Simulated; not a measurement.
Here is an input file for YMg, space group Pmmn. Write the same calculation for the Python package.

```yaml
crystal:
  lattice: { a: 3.764127, b: 5.503159, c: 5.537999, alpha: 90.0, beta: 90.0, gamma: 90.0 }
  atoms:
    - { symbol: "Y", position: [0.5, 0.0, 0.58792] }
    - { symbol: "Y", position: [0.0, 0.5, 0.41208] }
    - { symbol: Mg, position: [0.0, 0.0, 0.083229] }
    - { symbol: Mg, position: [0.5, 0.5, 0.916771] }
basis:
  ecutwfc: 550.0
kpoints:
  mp_grid: { grid: [6, 4, 4] }
hamiltonian:
  xc: pbesol
scf:
  occupations: { method: gaussian }
output:
  write_density: true
  write_potential: true
  volumetric_format: npy
  elf: true
  eigenvalues: true
```

Launched from the shell:
```console
$ dft run input.yaml --threads 1 --pin off --max-ram 3072MiB --backend cpu --events-out ev --progress --plain --runs-dir out
Engine: dft, aarch64-unknown-linux-gnu
Pseudopotentials: kind: paw
Pseudopotential: Y, paw, valence charge 11, recommended cutoff 420 eV (normal), Y.paw
Pseudopotential: Mg, paw, valence charge 10, recommended cutoff 420 eV (normal), Mg.paw
Functional definition: PBEsol
  exchange = pbesol_x
  correlation = pbesol_c
Crystal: 4 atoms, lattice volume = 114.717 Å³
Basis set: ecut = 550 eV, 3363 PW (Γ)
Bands: 26, of which v1, the nominal top of the filled ones, is band 21 counted from 1 (20 counted from 0)
Symmetry: 8 space group operations
Space group: Pmmn (ITA 59), of the structure as read, at distance tolerance 4.9e-5 Å
k-points: 36 of 96
Non-local potential: Y, projectors of the file, l = 0: 3, l = 1: 2, l = 2: 2, l = 3: 1
Non-local potential: Mg, projectors of the file, l = 0: 3, l = 1: 2, l = 2: 1
PAW form: soft (Blöchl's): semilocal exchange-correlation on the pseudo side does not see the compensation charge
PAW frozen core: Y, regenerated for the run's functional, and the local potential with it (the file was generated under x = pbe(κ = 0.804, μ = 0.2195149727645171), c = pbe(β = 0.06672455060314922))
PAW frozen core: Mg, regenerated for the run's functional, and the local potential with it (the file was generated under x = pbe(κ = 0.804, μ = 0.2195149727645171), c = pbe(β = 0.06672455060314922))
PAW one-centre angular grid: Y, 590 points (default); XC on 64 Gauss nodes
PAW one-centre angular grid: Mg, 110 points (default); XC on 64 Gauss nodes
Initial density: superposition of atomic densities (neutral atoms: chi_scale 0, normalization atom), corrected by the library's trained network
Initial wavefunctions: pseudopotential atomic-orbital guess
Functional: x = pbesol(κ = 0.804, μ = 0.12345679012345678), c = pbesol(β = 0.046)
SCF iter   1: F=—  HF=-11414.127904 eV  |F-HF|=—  |Δ(HF+E_count)|=         —  Δρ=3.54e-3  dr2=2.34e-2  ethr=1.77e-3  ⟨swp⟩=5.6  Hψ=4194  notcnv=0
preconditioner: auto → Kerker (q_TF=auto, 2.308 Å⁻¹)  [metal: Δε(μ)=0.051 eV  Ē_g=2.934 eV  σ=0.100 eV  W_gap=0.27  n_scr=22 (ndim 8)  ℏωp=11.0 eV  f_vac=0.000  D(μ)=3.67/eV (n_scr^D=30)]
SCF iter   2: F=—  HF=-11414.123984 eV  |F-HF|=—  |Δ(HF+E_count)|=   3.92e-3  Δρ=2.04e-3  dr2=9.10e-3  ethr=5.57e-5  ⟨swp⟩=1.1  Hψ=1256  notcnv=0
SCF iter   3: F=—  HF=-11414.121971 eV  |F-HF|=—  |Δ(HF+E_count)|=   2.01e-3  Δρ=4.12e-4  dr2=4.12e-4  ethr=2.17e-5  ⟨swp⟩=2.0  Hψ=1053  notcnv=0
SCF iter   4: F=—  HF=-11414.121857 eV  |F-HF|=—  |Δ(HF+E_count)|=   1.14e-4  Δρ=1.25e-4  dr2=1.97e-5  ethr=9.81e-7  ⟨swp⟩=2.0  Hψ=1148  notcnv=0
SCF iter   5: F=—  HF=-11414.121854 eV  |F-HF|=—  |Δ(HF+E_count)|=   3.20e-6  Δρ=2.04e-5  dr2=6.47e-7  ethr=4.69e-8  ⟨swp⟩=2.1  Hψ=1228  notcnv=0
SCF iter   6: F=-11414.121854 eV  HF=-11414.121854 eV  |F-HF|=1.91e-9  |Δ(HF+E_count)|=   1.02e-7  Δρ=3.83e-6  dr2=1.58e-8  ethr=2.38e-10  ⟨swp⟩=4.6  Hψ=2888  notcnv=0
SCF 1 converged in 6 iterations: F = -11414.121854 eV  dr2 = 1.58e-8
  greatest PAW one-centre occupation: 1.000 electrons in one spin orbital (limit 2), on the Mg atom at site 3 (counted from 0), in its partial waves of l = 0
SCF converged after 6 iterations
Free energy (F): -11414.121854 eV
Harris-Foulkes:  -11414.121854 eV  (|F-HF|=1.91e-9)
Internal energy: -11414.102653 eV  (E = F + TS)
E sigma→0 (E₀):  -11414.112254 eV
Entropy (-TS):   -0.019201 eV (-4.800 meV/atom)
Fermi energy:    7.476080 eV
--- Per-component energies (eV) ---
  E_band       = -959.656687
  E_kinetic    = 757.523332
  E_local      = -4550.471919  (includes V_loc(G=0)·N_el)
  E_nonlocal   = 296.249965
  E_hartree    = 1583.820926
  E_xc         = -398.145120
  E_vxc        = -467.222376  (∫ρ·V_xc dr)
  E_paw        = -6109.574124  (= ΣΔE_a)
  E_vpaw       = -163.380314  (= ΣTr[D̂ρ^β])
  E_aug_tail   = -0.000002  (compensation charges beyond the density's cutoff)
  E_ewald      = -2993.920982
  E_core_change = 0.415270  (= ΣΔE_core)
  E_smearing   = -0.019201  (= −TS)
  E_closure    = 0.000000  (closes the sum)
  Σ components = -11414.121854   (vs F -11414.121854, Δ=0.00e0)
--- Band table (eV; the first three rows and the last of 36) ---
  k-point 0: bands = ["-67.9356", "-67.9351", "-35.3539", "-35.2901", "-34.8917", "-34.8886", "-34.8814", "-34.8735", "-34.8646", "-34.8646", "-15.5859", "-15.4292", "-15.4101", "-15.2716", "-15.1217", "-15.1003", "1.8313", "5.3633", "6.1282", "6.7203", "6.9528", "7.7939", "8.2018", "8.8198", "9.3050", "9.4779"]
  k-point 1: bands = ["-67.9356", "-67.9351", "-35.3544", "-35.2901", "-34.8917", "-34.8886", "-34.8814", "-34.8735", "-34.8646", "-34.8639", "-15.5855", "-15.4328", "-15.4103", "-15.2715", "-15.1219", "-15.1004", "2.1968", "4.7517", "5.7605", "6.3841", "7.4772", "8.2444", "8.6787", "8.8491", "9.1676", "9.4414"]
  k-point 2: bands = ["-67.9356", "-67.9351", "-35.3550", "-35.2902", "-34.8917", "-34.8886", "-34.8814", "-34.8735", "-34.8644", "-34.8634", "-15.5851", "-15.4361", "-15.4107", "-15.2714", "-15.1222", "-15.1005", "3.0104", "3.5315", "6.0397", "6.0902", "7.7800", "8.4028", "8.7503", "8.8792", "9.0039", "9.2756"]
  k-point 35: bands = ["-67.9353", "-67.9353", "-35.3105", "-35.3105", "-34.8930", "-34.8930", "-34.8764", "-34.8764", "-34.8646", "-34.8646", "-15.5455", "-15.5455", "-15.4011", "-15.4011", "-15.1651", "-15.1651", "5.3102", "5.3102", "6.2721", "6.2721", "6.8986", "6.8986", "7.7794", "7.7794", "9.1694", "9.1694"]
```

The script, `ymg_scf.py`:
```python
# -*- coding: utf-8 -*-
from pathlib import Path
import warnings

import dft as az
import numpy as np


def main():
    warnings.simplefilter("ignore", az.DeckWarning)

    ymg = (
        az.Lattice.from_parameters(3.764127, 5.503159, 5.537999, alpha=90.0, beta=90.0, gamma=90.0)
        .atom("Y", (0.5, 0.0, 0.58792))
        .atom("Y", (0.0, 0.5, 0.41208))
        .atom("Mg", (0.0, 0.0, 0.083229))
        .atom("Mg", (0.5, 0.5, 0.916771))
    )

    setup = ymg.calculation()
    setup = setup.functional("pbesol").basis(550)
    setup = setup.kpoints(6, 4, 4).occupations("gaussian")
    setup = setup.density()
    setup = setup.band_table()
    setup = setup.potential()
    setup = setup.electron_localization_function().output_files(volumetric_format="npy")
    result = setup.run()
    summary = result.report

    energy = summary["free_energy_ev"]
    print("YMg: {:.6f} eV = {:.6f} Ry = {:.6f} Ha".format(energy, energy / 13.605693, energy / 27.211386))
    print("Fermi level {:.4f} eV, {} k-points, {} symmetry operations".format(summary["fermi_energy_ev"], summary["n_kpoints"], summary["n_symmetry_ops"]))

    rho = result.density()
    total = sum(ch.density_e_per_ang3 for ch in rho.channels[:2]) if len(rho.channels) < 3 else rho.channels[0].density_e_per_ang3
    print("grid", rho.dims, "electrons", round(float(total.mean() * rho.cell_volume_ang3), 4))
    profile = total.mean(axis=(1, 2))
    print("planar average along grid axis 0 (e/A^3):")
    print(np.array2string(profile[:: max(len(profile) // 16, 1)], precision=4))

    gap = None if "band_edges_ev" not in summary else summary["band_edges_ev"][1] - summary["band_edges_ev"][0]
    print("gap on the k mesh:", "none reported" if gap is None else f"{gap:.3f} eV")

    folder = Path(result.write_results("fields"))
    for name in sorted(p.name for p in folder.glob("*.npy")):
        field = np.load(folder / name)
        print(f"{name:16s} {str(field.shape):16s} min {field.min():10.4f}  mean {field.mean():10.4f}  max {field.max():10.4f}")


if __name__ == "__main__":
    main()
```

Output of `python ymg_scf.py`:
```text
YMg: -11414.121854 eV = -838.922490 Ry = -419.461245 Ha
Fermi level 7.4761 eV, 36 k-points, 8 symmetry operations
grid (30, 45, 45) electrons 42.0
planar average along grid axis 0 (e/A^3):
[0.7249 0.672  0.5408 0.3921 0.2747 0.2013 0.1607 0.1419 0.1419 0.1607
 0.2013 0.2747 0.3921 0.5408 0.672  0.7249 0.672  0.5408 0.3921 0.2747
 0.2013 0.1607 0.1419 0.1419 0.1607 0.2013 0.2747 0.3921 0.5408 0.672 ]
gap on the k mesh: none reported
elf.npy          (30, 45, 45)     min     0.0438  mean     0.3723  max     0.8598
rho.npy          (30, 45, 45)     min     0.0652  mean     0.3661  max    31.1809
v_es.npy         (30, 45, 45)     min   -93.8701  mean     2.7154  max    11.3400
v_tot.npy        (30, 45, 45)     min  -111.9777  mean    -6.2486  max     4.1678
```

Notes:
- Absolute energies stand on the zero of these potentials, so only differences at equal settings mean something. A total without «per atom» is that of the cell as typed.
- No spin polarisation was allowed.
- For a metal this k-point mesh is coarse: on a finer one energies can move by several to tens of meV an atom and pressures by half a GPa or more, differences at one mesh by less.
- An absolute Fermi energy rests on an arbitrary zero of the periodic potential and has no direct meaning.
- Densities and potentials on the grid are those of the valence electrons, and inside the cores they hang on the potentials used.
- The structure comes from a database of computed cells and needn't be a stable or known phase.
- Gaps and levels are Kohn-Sham values on a finite set of k-points, without spin-orbit coupling.
- Cost: roughly 9 core-seconds.

(A comment or docstring line of the script was reworded after the run, the code is as it ran; lines on the test bed's own set-up are left out of the output.)
